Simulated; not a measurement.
Runs of the program on CuF2. It takes space group P2_1/c (No. 14, monoclinic). Conventional cell: a = 3.320 Å, b = 4.540 Å, c = 5.343 Å, α = 90.00°, β = 121.44°, γ = 90.00°. Cu (site symmetry -1) is surrounded by 4 F at 1.91 to 1.93 Å. Around F (site symmetry 1) lie 2 Cu at 1.91 to 1.93 Å.

```csv
level,gap on the mesh (eV),pressure (GPa),relaxed volume (Å³/atom)
PBEsol,none,0.0,(a)
PBEsol+D3(BJ)-ATM,none,0.0,11.12
PBEsol+D3(BJ),none,0.0,11.07
PBEsol+D4,none,0.0,11.17
```

Alike in all rows: task relaxation of cell and atoms; potentials or basis built-in PAW; no spin polarisation; cell relaxed; k mesh 9 × 6 × 6; cutoff (eV) 420; smearing fermi-dirac 0.05 eV.

Estimate the missing entries.

(a) 11.37.

Caveats: the plane-wave basis is chosen anew once the cell has moved, so the energies of steps on either side of that aren't comparable; the run has no spin polarisation; semilocal functionals often make such compounds metallic where correlation or magnetic order opens a gap, which also shifts bond lengths; the PAW data sets come from PBE, with cores solved anew for the run's functional, which leaves a small shift of forces and pressure; pairwise dispersion overbinds metals, which lowers pressure and volume (some runs).

A gap of «none» marks a metal or a gap under the smearing width.

Cost: 4 timed runs behind this (inputs of 6 atoms) took 1.8 to 2.3 min of wall time each, on 2 threads of AMD EPYC 7R43 (Zen 3). For example: PBEsol cell relaxation, 1.8 min; PBEsol+D3(BJ) cell relaxation, 1.9 min; PBEsol+D4 cell relaxation, 2.1 min. Each time covers all that its run computed. The hosts were shared, and the program was a development build.
